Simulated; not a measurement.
A (101) slab of LiNbO3 (R-3 (No. 148)), 30 planes, outer planes O (top) and O (bottom), with 30 atoms (Li6Nb6O18) in a surface cell of A = 25.766 Å², as cut from the bulk:

```yaml
crystal:
  lattice:
    - [5.19520, 0.00000, 0.00000]
    - [-2.59760, 4.95965, 0.00000]
    - [0.00000, 0.00000, 27.34190]
  atoms:
    - { symbol: O, position: [0.83954, 0.42028, 0.27430] }
    - { symbol: Li, position: [0.12333, 0.24666, 0.28720] }
    - { symbol: O, position: [0.27648, 0.94877, 0.30932] }
    - { symbol: Nb, position: [0.83405, 0.66811, 0.32049] }
    - { symbol: O, position: [0.43712, 0.52885, 0.33639] }
    - { symbol: O, position: [0.83719, 0.01977, 0.34991] }
    - { symbol: Nb, position: [0.44026, 0.88051, 0.36581] }
    - { symbol: O, position: [0.99783, 0.59985, 0.37698] }
    - { symbol: Li, position: [0.15098, 0.30196, 0.39910] }
    - { symbol: O, position: [0.43477, 0.12834, 0.41200] }
    - { symbol: O, position: [0.47669, 0.69459, 0.43115] }
    - { symbol: Li, position: [0.76048, 0.52097, 0.44405] }
    - { symbol: O, position: [0.91363, 0.22308, 0.46617] }
    - { symbol: Nb, position: [0.47121, 0.94242, 0.47734] }
    - { symbol: O, position: [0.07427, 0.80316, 0.49324] }
    - { symbol: O, position: [0.47435, 0.29408, 0.50676] }
    - { symbol: Nb, position: [0.07741, 0.15482, 0.52266] }
    - { symbol: O, position: [0.63499, 0.87416, 0.53383] }
    - { symbol: Li, position: [0.78813, 0.57627, 0.55595] }
    - { symbol: O, position: [0.07193, 0.40265, 0.56885] }
    - { symbol: O, position: [0.11385, 0.96890, 0.58800] }
    - { symbol: Li, position: [0.39764, 0.79528, 0.60090] }
    - { symbol: O, position: [0.55079, 0.49739, 0.62302] }
    - { symbol: Nb, position: [0.10836, 0.21673, 0.63419] }
    - { symbol: O, position: [0.71143, 0.07747, 0.65009] }
    - { symbol: O, position: [0.11150, 0.56839, 0.66361] }
    - { symbol: Nb, position: [0.71457, 0.42913, 0.67951] }
    - { symbol: O, position: [0.27214, 0.14847, 0.69068] }
    - { symbol: Li, position: [0.42529, 0.85058, 0.71280] }
    - { symbol: O, position: [0.70908, 0.67696, 0.72570] }
```

All numbers below come from an electronic-structure code, DFT PBEsol, scalar-relativistic, plane waves, PAW. Plane waves to 420 eV, a k mesh through Γ of 6×6×1 on the computed 30-atom cell and Gaussian smearing (0.05 eV); no spin polarisation. The cell repeats along c with a dipole correction in the vacuum.

Against the same 30 atoms in the bulk, the slab as cut lies 4.094 eV higher and the relaxed slab 2.529 eV higher.

**Question.** Work out the surface energy before and after relaxation.

**Answer.** The slab has two faces, so γ = (E_slab − N·E_bulk)/(2A), the mean of both. As cut: 4.094/(2 × 25.766) = 0.0794 eV/Å², and 1 eV/Å² = 16.02 J/m², so γ = 1.27 J/m². Relaxed: 2.529/(2 × 25.766) = 0.0491 eV/Å² = 0.79 J/m². Relaxation recovers 38 % of the cost of cutting.

**Question.** What is the ideal work of this cut, per area?

**Answer.** Griffith's ideal work is 2γ: 2.55 J/m² if the new faces stay rigid, 1.57 J/m² if they relax. Other cuts parallel to this plane can cost less. One thickness was run, 30 planes, so γ can still shift with it.

The reference crystal is a form of LiNbO3, which isn't its usual structure.

Wall-clock times, where recorded: PBEsol cell relaxation (10 atoms), 17 s; PBEsol single point (2 runs, 10 to 30 atoms), 15 to 68 s each; PBEsol relaxation (30 atoms), 9.6 min. They ran on 4 threads of Intel Xeon Platinum 8375C (Ice Lake). Launch command: `dft run input.yaml --threads 4 --pin off --max-ram 10240MiB --backend cpu --events-out ev --progress --plain --runs-dir out`. Each time covers all that its run computed. The hosts were shared, so the times are rough. The program was a development build.
